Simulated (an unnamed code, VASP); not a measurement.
# Two plane-wave programs on Ga5CuSe8

```
CELL_PARAMETERS angstrom
5.47385 0.00000 0.00000
0.00000 5.47385 0.00000
0.00000 0.00000 11.19478
ATOMIC_POSITIONS crystal
Ga 0.00000 0.50000 0.25485
Ga 0.50000 0.00000 0.74515
Ga 0.00000 0.50000 0.74515
Ga 0.50000 0.00000 0.25485
Ga 0.00000 0.00000 0.00000
Cu 0.50000 0.50000 0.50000
Se 0.26454 0.26454 0.11677
Se 0.73546 0.73546 0.11677
Se 0.26454 0.73546 0.88323
Se 0.73546 0.26454 0.88323
Se 0.24113 0.24113 0.61951
Se 0.75887 0.75887 0.61951
Se 0.24113 0.75887 0.38049
Se 0.75887 0.24113 0.38049
```

Alike in both runs: task electric field gradients; functional r2SCAN; k mesh 5 × 5 × 3; occupations fermi-dirac, width 0.02 eV; no spin polarisation.

|  | VASP | unnamed code |
| --- | --- | --- |
| version | VASP 6.6.1 | unnamed code |
| potentials or method | VASP PAW PBE potentials, release 64 (Ga_d, Cu, Se) | plane-wave PAW, scalar-relativistic |
| plane-wave cutoff (eV) | 520 | 500 |
| valence electrons in the cell | 124 | 212 |

|  | VASP | unnamed code | unnamed code less VASP |
| --- | --- | --- | --- |
| gap on the k mesh at the Fermi level (eV) | 0.80 | 0.81 | +0.012 |
| pressure (GPa) | 0.0 | -0.1 | -0.10 |
| rms of the force components (eV/Å) | 0.012 | 0.009 | -0.0030 |
| Vzz of the field gradient on the site that differs most (V/Å²) | -274.3 | -284.4 | -10.12 |

Atom by atom the forces differ by 0.006 eV/Å (rms over components). The two sets of potentials don't hold the same shells in valence.

Caveats: the PAW data sets were made with another functional, which shifts forces and pressure a little (VASP); an odd mesh through Γ misses points on the zone boundary, where band edges often lie. r2SCAN opens gaps a little over a GGA but as a rule still falls short of measured ones.

Run times:

- unnamed code: 166 s of wall time on 1 thread of an AMD EPYC 7R43 (Zen 3), started by `dft run input.yaml --threads 1 --pin off --max-ram 2560MiB --backend cpu --events-out ev --progress --plain --runs-dir out`.

Each time is that of a single run on a host shared with other jobs, which can slow it. A run may also have computed things that aren't shown. The unnamed code was a development build. These times show the scale of the cost.
